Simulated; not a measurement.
LiBiS2: where the heat goes in a short trajectory

Computed with DFT PBEsol, scalar-relativistic, plane waves, PAW. Cutoff 420 eV, shifted (0.5, 0.5, 0.5 steps) 2×2×2 k-points, Fermi–Dirac smearing of 0.069 eV. The mesh is coarse. Spin–orbit coupling is left out, which can shift energies with elements as heavy as these. No spin polarisation.

16 atoms start on the lattice sites below (V = 350.6 Å³, 1.02 times the source cell's; static pressure -2.68 GPa, largest force component 0.05 eV/Å) with velocities drawn for 800 K; constant energy, fixed cell, 50 steps of 1.5 fs.

```xyz
16
Lattice="2.7934 2.7934 -5.6159 2.7934 2.7934 5.6159 5.5868 -5.5868 0.0000" Properties=species:S:1:pos:R:3 pbc="T T T"
Li    0.0000    0.0000    0.0000
Li    5.5868    0.0000    0.0000
Li    5.5868   -2.7934    2.8080
Li    2.7934    0.0000   -2.8080
Bi    2.7934    0.0000    2.8080
Bi    5.5868   -2.7934   -2.8080
Bi    2.7934    2.7934    0.0000
Bi    2.7934   -2.7934    0.0000
S     8.3803    0.0000   -0.0244
S     2.7934    0.0000   -0.0244
S     2.7934    2.7934    2.8324
S     5.5868    0.0000   -2.7835
S     5.5868   -2.7934    0.0244
S     5.5868    2.7934    0.0244
S     2.7934    2.7934   -2.8324
S     5.5868    0.0000    2.7835
```

| t (fs) | T (K) | kinetic energy (meV/atom) | potential energy over the first frame (meV/atom) | P with the kinetic part (GPa) |
| --- | --- | --- | --- | --- |
| 0.0 | 800 | 96.9 | 0.0 | -2.18 |
| 4.5 | 782 | 94.8 | 2.2 | -2.25 |
| 9.0 | 735 | 89.1 | 7.9 | -2.22 |
| 13.5 | 663 | 80.4 | 16.6 | -2.08 |
| 18.0 | 574 | 69.5 | 27.4 | -1.87 |
| 22.5 | 476 | 57.6 | 39.3 | -1.61 |
| 27.0 | 379 | 45.9 | 51.1 | -1.33 |
| 31.5 | 296 | 35.8 | 61.2 | -1.07 |
| 36.0 | 236 | 28.6 | 68.4 | -0.84 |
| 40.5 | 207 | 25.1 | 71.9 | -0.68 |
| 45.0 | 210 | 25.4 | 71.6 | -0.59 |
| 49.5 | 236 | 28.6 | 68.4 | -0.54 |
| 54.0 | 275 | 33.4 | 63.6 | -0.53 |
| 58.5 | 316 | 38.3 | 58.7 | -0.53 |
| 63.0 | 348 | 42.2 | 54.8 | -0.53 |
| 67.5 | 367 | 44.5 | 52.4 | -0.50 |
| 72.0 | 374 | 45.3 | 51.6 | -0.45 |

T counts 3N − 3 degrees of freedom. Means over every step of the second half, not only the rows shown: T = 292 K, kinetic energy 35.4 meV/atom, potential energy 61.5 meV/atom, P = -0.55 GPa.

Task: Does the potential energy follow equipartition for harmonic vibrations?

Result: In a harmonic crystal each vibration holds as much potential as kinetic energy on average, here 35.4 meV/atom. The run has 61.5, a ratio of 1.74. All modes start in phase at zero potential energy, and slow ones that pass their first turning point in this window can alone give an excess; anharmonic motion or disorder setting in would add to it. At constant energy a start from the lattice sites hands about half of the kinetic energy to the potential, so T should settle near 400 K. So short a run gives a rough mean.

Task: Split the rise of pressure into the kinetic part and the rest. Can a thermal Grüneisen parameter be estimated?

Result: The program counts the kinetic part as N k_B T/V = 0.18 GPa. The pressure lies 2.13 GPa over the static one in all, so the forces add 1.95 GPa. The potential energy lies far over its harmonic share. So short a run, begun with all modes in phase, can do that alone, and strong anharmonicity or disorder would add to it; no γ is drawn.

Wall time of the runs with 16 atoms in the input: PBEsol single point, 2.2 s; PBEsol dynamics run, 65 s. They ran on 4 threads (processor not recorded). Launch command: `dft run input.yaml --threads 4 --pin off --max-ram 5120MiB --backend cpu --events-out ev --progress --plain --runs-dir out`. Each time covers all that its run computed. The program was a development build.
